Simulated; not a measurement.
CaF2: pressure against volume

CaF2, Pnma, a = 6.007 Å, b = 3.647 Å, c = 7.080 Å. This isn't the usual stable structure of the compound. The program: PBE, PAW, 420 eV, Γ-centred 4×6×4 mesh on 12 atoms, Gaussian smearing 0.02 eV; no spin polarisation. Shape and atoms are relaxed at each volume; pressure is positive in compression.

| V (Å³/atom) | P (GPa) |
| --- | --- |
| 11.376 | 12.13 |
| 11.764 | 8.14 |
| 12.152 | 4.84 |
| 12.539 | ? |
| 12.927 | 0.00 |
| 13.315 | -1.64 |
| 13.703 | -2.84 |
| 14.220 | -3.93 |

Take V0 = 12.927 Å³/atom, fit the third-order Birch–Murnaghan form to the other rows, and predict the missing pressure.

With the Eulerian strain f = ½[(V0/V)^(2/3) − 1] and y = P/[3f(1 + 2f)^(5/2)], the form is the line y = B0 + 1.5 B0 (B0′ − 4) f. Rows (f, y): 0.04447, 73.5; 0.03243, 71.5; 0.02104, 69.2; -0.00976, 58.8; -0.01906, 54.7; -0.03079, 49.9. Means f = 0.006388, y = 62.933; Σ(Δf)² = 0.004634, ΣΔfΔy = 1.478; the slope is their ratio. y = 60.90 + 319.0 f GPa, so B0 = 60.9 GPa and B0′ = 4 + 2 × (319.0)/(3 × 60.90) = 7.49. At V = 12.539, f = 0.01026, y = 64.17 and P = 2.08 GPa. The run gave 2.15 GPa, so the fit is 0.07 GPa too low, within the rms miss on the fitted rows (0.12 GPa).

Cost: 8 runs of about 16 core-minutes in all, on Arm Neoverse V1 (shared hosts).